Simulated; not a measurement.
Starting structure of a cell relaxation (symmetry kept):

```cif
data_structure
_symmetry_space_group_name_H-M 'P 1'
_symmetry_Int_Tables_number 1
_cell_length_a 7.0821
_cell_length_b 7.0821
_cell_length_c 7.0821
_cell_angle_alpha 146.215
_cell_angle_beta 59.920
_cell_angle_gamma 132.073
_cell_volume 145.28
loop_
_atom_site_label
_atom_site_type_symbol
_atom_site_fract_x
_atom_site_fract_y
_atom_site_fract_z
_atom_site_occupancy
Cu1 Cu 0.16235 0.99273 0.16961 1
Cu2 Cu 0.82312 0.99273 0.83039 1
Sn1 Sn 0.51779 0.01779 0.50000 1
Se1 Se 0.94324 0.26544 0.67780 1
Se2 Se 0.58764 0.26544 0.32220 1
Se3 Se 0.21587 0.21587 0.00000 1
```

All numbers below come from an electronic-structure code, DFT PBE, scalar-relativistic, plane waves, PAW.

Plane waves to 420 eV, a k mesh through Γ of 10×10×10 on the computed 6-atom cell and Gaussian smearing (0.10 eV); no spin polarisation.

Question: What does it relax to?

Answer: The volume goes down by 0.13 Å³/atom to 24.08 Å³/atom, and the energy falls by 0.6 meV/atom. Final structure:
```yaml
crystal:
  lattice:
    - [-2.06661, 6.11767, 2.85720]
    - [2.06661, -6.11767, 2.85720]
    - [2.06661, 6.11767, -2.85720]
  atoms:
    - { symbol: Cu, position: [0.16064, 0.98978, 0.17086] }
    - { symbol: Cu, position: [0.81892, 0.98978, 0.82914] }
    - { symbol: Sn, position: [0.51885, 0.01885, 0.50000] }
    - { symbol: Se, position: [0.94588, 0.26743, 0.67846] }
    - { symbol: Se, position: [0.58897, 0.26743, 0.32154] }
    - { symbol: Se, position: [0.21674, 0.21674, 0.00000] }
```

Cost: 1 run of about 16 core-minutes, on Intel Xeon Platinum 8259CL (Skylake/Cascade Lake) (shared hosts).